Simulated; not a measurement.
**MgO with sulfur replacing O — gradients around a point defect**

Defect: sulfur replacing O, neutral cell, 54 atoms; a supercell of MgO (rock salt type, Fm-3m) built from a measured structure from the Crystallography Open Database (COD), with the ions relaxed around the defect (PBE).

```yaml
crystal:
  lattice:
    - [0.00000, 6.32550, 6.32550]
    - [6.32550, 0.00000, 6.32550]
    - [6.32550, 6.32550, 0.00000]
  atoms:
    - { symbol: Mg, position: [0.00013, 0.00013, 0.00013] }
    - { symbol: Mg, position: [0.98736, 0.98736, 0.34598] }
    - { symbol: Mg, position: [0.00013, 0.00013, 0.66629] }
    - { symbol: Mg, position: [0.98736, 0.34598, 0.98736] }
    - { symbol: Mg, position: [0.98736, 0.34598, 0.34598] }
    - { symbol: Mg, position: [0.00125, 0.33208, 0.66667] }
    - { symbol: Mg, position: [0.00013, 0.66629, 0.00013] }
    - { symbol: Mg, position: [0.00125, 0.66667, 0.33208] }
    - { symbol: Mg, position: [0.00125, 0.66667, 0.66667] }
    - { symbol: Mg, position: [0.34598, 0.98736, 0.98736] }
    - { symbol: Mg, position: [0.34598, 0.98736, 0.34598] }
    - { symbol: Mg, position: [0.33208, 0.00125, 0.66667] }
    - { symbol: Mg, position: [0.34598, 0.34598, 0.98736] }
    - { symbol: Mg, position: [0.33321, 0.33321, 0.33321] }
    - { symbol: Mg, position: [0.33321, 0.33321, 0.66704] }
    - { symbol: Mg, position: [0.33208, 0.66667, 0.00125] }
    - { symbol: Mg, position: [0.33321, 0.66704, 0.33321] }
    - { symbol: Mg, position: [0.33208, 0.66667, 0.66667] }
    - { symbol: Mg, position: [0.66629, 0.00013, 0.00013] }
    - { symbol: Mg, position: [0.66667, 0.00125, 0.33208] }
    - { symbol: Mg, position: [0.66667, 0.00125, 0.66667] }
    - { symbol: Mg, position: [0.66667, 0.33208, 0.00125] }
    - { symbol: Mg, position: [0.66704, 0.33321, 0.33321] }
    - { symbol: Mg, position: [0.66667, 0.33208, 0.66667] }
    - { symbol: Mg, position: [0.66667, 0.66667, 0.00125] }
    - { symbol: Mg, position: [0.66667, 0.66667, 0.33208] }
    - { symbol: Mg, position: [0.66667, 0.66667, 0.66667] }
    - { symbol: S, position: [0.16667, 0.16667, 0.16667] }
    - { symbol: O, position: [0.16667, 0.16667, 0.50441] }
    - { symbol: O, position: [0.16667, 0.16667, 0.82892] }
    - { symbol: O, position: [0.16667, 0.50441, 0.16667] }
    - { symbol: O, position: [0.16589, 0.50026, 0.50026] }
    - { symbol: O, position: [0.16667, 0.50441, 0.82892] }
    - { symbol: O, position: [0.16667, 0.82892, 0.16667] }
    - { symbol: O, position: [0.16667, 0.82892, 0.50441] }
    - { symbol: O, position: [0.16744, 0.83307, 0.83307] }
    - { symbol: O, position: [0.50441, 0.16667, 0.16667] }
    - { symbol: O, position: [0.50026, 0.16589, 0.50026] }
    - { symbol: O, position: [0.50441, 0.16667, 0.82892] }
    - { symbol: O, position: [0.50026, 0.50026, 0.16589] }
    - { symbol: O, position: [0.50026, 0.50026, 0.50026] }
    - { symbol: O, position: [0.50246, 0.50246, 0.83087] }
    - { symbol: O, position: [0.50441, 0.82892, 0.16667] }
    - { symbol: O, position: [0.50246, 0.83087, 0.50246] }
    - { symbol: O, position: [0.50246, 0.83087, 0.83087] }
    - { symbol: O, position: [0.82892, 0.16667, 0.16667] }
    - { symbol: O, position: [0.82892, 0.16667, 0.50441] }
    - { symbol: O, position: [0.83307, 0.16744, 0.83307] }
    - { symbol: O, position: [0.82892, 0.50441, 0.16667] }
    - { symbol: O, position: [0.83087, 0.50246, 0.50246] }
    - { symbol: O, position: [0.83087, 0.50246, 0.83087] }
    - { symbol: O, position: [0.83307, 0.83307, 0.16744] }
    - { symbol: O, position: [0.83087, 0.83087, 0.50246] }
    - { symbol: O, position: [0.83307, 0.83307, 0.83307] }
```

Atom numbers follow the list; atoms alike are taken as one site, whose name carries the number of the first.

The defect sits at fractional position (0.1667, 0.1667, 0.1667).

The numbers come from a DFT calculation (PBE, plane waves and PAW, scalar-relativistic, 420 eV cutoff, Γ-centred 3×3×3 k-points, Fermi–Dirac smearing 0.01 eV).

Conventions: |V_zz| ≥ |V_yy| ≥ |V_xx|, η = (V_xx − V_yy)/V_zz, C_Q = eQV_zz/h.

Moments used: Q(33S) = -69.40 mb; Q(25Mg) = 199.4 mb; Q(17O) = -25.58 mb.

**Question.** List the sites by distance from the defect with their parameters.

**Answer.** The run is not spin-polarised.

```csv
site,atoms alike,distance (Å),V_zz (10²¹ V/m²),η,C_Q (MHz)
S,1,0.00,0.00,–,0
Mg2,6,2.27,-1.61,0.00,-7.75
O29,12,3.02,-1.58,0.57,0.978
Mg1,8,3.65,0.10,0.00,0.503
O42,6,4.25,-0.43,0.00,0.268
Mg6,12,4.71,-0.20,0.42,-0.954
O32,8,5.16,0.18,0.00,-0.112
Mg27,1,6.33,0.00,–,0
```

In the pure host every site is cubic and has no gradient, so all of these come from the defect and its images.

The impurity has 6 Mg at 2.27 Å.

The defect repeats with the cell of 54 atoms, so it feels its images. Mg6, O32 and Mg27 lie about as near to a second image as to the first, so V_zz and η there (zeros too) aren't those beside a lone defect. The relaxation keeps the site symmetry m-3m of the start, so the impurity can't leave its site; a start off the site could end lower. The cell keeps the host's lattice, and with the defect in it the PBE pressure is 9 GPa.

Cost: the run behind this (54 atoms in its input) took 3.7 min on one thread of Arm Neoverse V2. Command: `dft run input.yaml --threads 1 --pin off --max-ram 3072MiB --backend cpu --events-out ev --progress --plain --runs-dir out`. The machine was shared, and the program was a development build.
